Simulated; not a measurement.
The system is Bi2Te2Se.

```
CELL_PARAMETERS angstrom
2.16097 1.24764 10.58557
-2.16097 1.24764 10.58557
0.00000 -2.49527 10.58557
ATOMIC_POSITIONS crystal
Bi 0.39172 0.39172 0.39172
Bi 0.60828 0.60828 0.60828
Te 0.78040 0.78040 0.78040
Te 0.21960 0.21960 0.21960
Se 0.00000 0.00000 0.00000
```

The cell is a database's computed one.

Base run:

| Property | Result |
| --- | --- |
| Program | unnamed code |
| Functional | PBEsol |
| Potentials or basis | all-electron LAPW, scalar-relativistic |
| Cutoff | 190 eV (chosen from the basis error) |
| Basis error allowed | 0.002 eV/atom |
| k mesh | 7 × 7 × 7 |
| Occupations | fermi-dirac, width 0.05 eV |
| Spin | no spin polarisation |

Its results: band gap on the k mesh 0.41 eV, direct; pressure -1.4 GPa; largest force 0.051 eV/Å.

**Question.** The run is repeated on the same cell with these changes: functional from PBEsol to r2SCAN. What comes out?

**Answer.** Band gap on the k mesh 0.73 eV, direct; pressure 0.1 GPa; largest force 0.057 eV/Å.

r2SCAN gives the wider gap, since meta-GGAs in the generalised Kohn-Sham scheme recover part of the derivative discontinuity.

Caveats: spin-orbit coupling is left out, which as a rule narrows the gap of such compounds by several tenths of an eV.

Wall-clock times with 5 atoms in the input: PBEsol band structure, 21 s; r2SCAN band structure, 26 s. They ran on 4 threads of Intel Xeon Platinum 8375C (Ice Lake). Launch command: `dft run input.yaml --threads 4 --pin off --max-ram 12288MiB --backend cpu --events-out ev --progress --plain --runs-dir out`. This isn't a like-for-like benchmark. The hosts were shared, and the program was a development build.
